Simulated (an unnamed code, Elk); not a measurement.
Core levels of TmZn

```
CELL_PARAMETERS angstrom
3.51400 0.00000 0.00000
0.00000 3.51400 0.00000
0.00000 0.00000 3.51400
ATOMIC_POSITIONS crystal
Tm 0.00000 0.00000 0.00000
Zn 0.50000 0.50000 0.50000
```

Atoms are numbered in the order listed.

The cell is COD entry 1539463, as deposited and not checked against the literature; nothing was relaxed.

Where the f shell is localised, expect the real compound to differ from this run without U.

Runs of this kind can end on a higher state of the open shell or of the magnetic order, so this needn't be the ground state of the method.

All numbers below come from DFT, PBE, all-electron APW+lo, Dirac cores, scalar-relativistic bands in Elk 11.2.3 with local patches.

The runs use a Γ-centred 9×9×9 k mesh, Fermi–Dirac smearing of 0.0272 eV, R·Kmax = 8 on the mean sphere radius, lmax = 10, spin-polarised from start moments Tm1 up, ending with a cell moment of 1.29 μB; the unnamed code's LAPW agrees with Elk's plain run of this crystal in finding no gap and within 0.2 μB a magnetic atom in the moment (where the two part, Elk's levels and gaps are left out).

Levels are Kohn–Sham eigenvalues in eV below the Fermi level. Cores are solved by the Dirac equation on point nuclei, without Breit or QED terms; the bands are scalar-relativistic. These are initial-state values: measured binding energies are usually larger (except deep s levels of the heaviest atoms), while splittings and shifts carry over better.

Tm1 (sphere radius 2.80 bohr, 67.36 e inside): 1s 59217.9, 2s 9983.6, 2p1/2 9514.9, 2p3/2 8534.6, 3s 2242.6, 3p1/2 2036.6, 3p3/2 1829.58, 3d3/2 1478.50, 3d5/2 1433.27, 4s 440.39, 4p1/2 357.54, 4p3/2 310.76, 4d3/2 174.55, 4d5/2 166.03
Zn2 (sphere radius 2.40 bohr, 28.95 e inside): 1s 9520.4, 2s 1155.03, 2p1/2 1016.80, 2p3/2 992.92, 3s 126.12

Question: What are the spin–orbit splittings of the core shells of Zn2?

Answer: 2p 23.9 eV.

Wall times with 2 atoms in the input: unnamed code, 2.6 min on one thread (processor not recorded). Each time covers all that its run computed. Some hosts were shared, so the times are rough. The unnamed code was a development build.
